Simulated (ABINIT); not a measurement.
MgSe:

```
CELL_PARAMETERS angstrom
4.22147 0.00000 0.00000
-2.11073 3.65590 0.00000
0.00000 0.00000 6.81672
ATOMIC_POSITIONS crystal
Se 0.33333 0.66667 0.37669
Se 0.66667 0.33333 0.87669
Mg 0.33333 0.66667 0.99831
Mg 0.66667 0.33333 0.49831
```

The cell comes from a database or a generator and needn't be the stable form of this composition.

Base run:

```yaml
Program: ABINIT 10.8.3 (patched build)
Functional: PBEsol
Potentials_or_basis: JTH PAW PBE v2.0
Cutoff: 517 eV
k_mesh: 7 × 7 × 4
Occupations: fermi-dirac, width 0.05 eV
Spin: no spin polarisation
```

Its results: band gap on the k mesh 2.52 eV, direct; pressure -0.4 GPa; largest force 0.020 eV/Å.

The run is repeated on the same cell with these changes: functional from PBEsol to r2SCAN; cutoff from 517 eV to 626 eV; fine-grid cutoff from 1034.03 eV to 1224.51 eV. What comes out?

Band gap on the k mesh 3.36 eV, direct; pressure 0.0 GPa; largest force 0.011 eV/Å.

Caveats: the PAW data sets were made with another functional, which shifts forces and pressure a little.

Wall-clock times with 4 atoms in the input: PBEsol band structure, 2.1 min; r2SCAN band structure, 8.2 min. They ran on one thread of Arm Neoverse V2. Launch command: `abinit run.abi > log 2>&1`. Each time covers all that its run computed. The hosts were shared, so the times are rough.
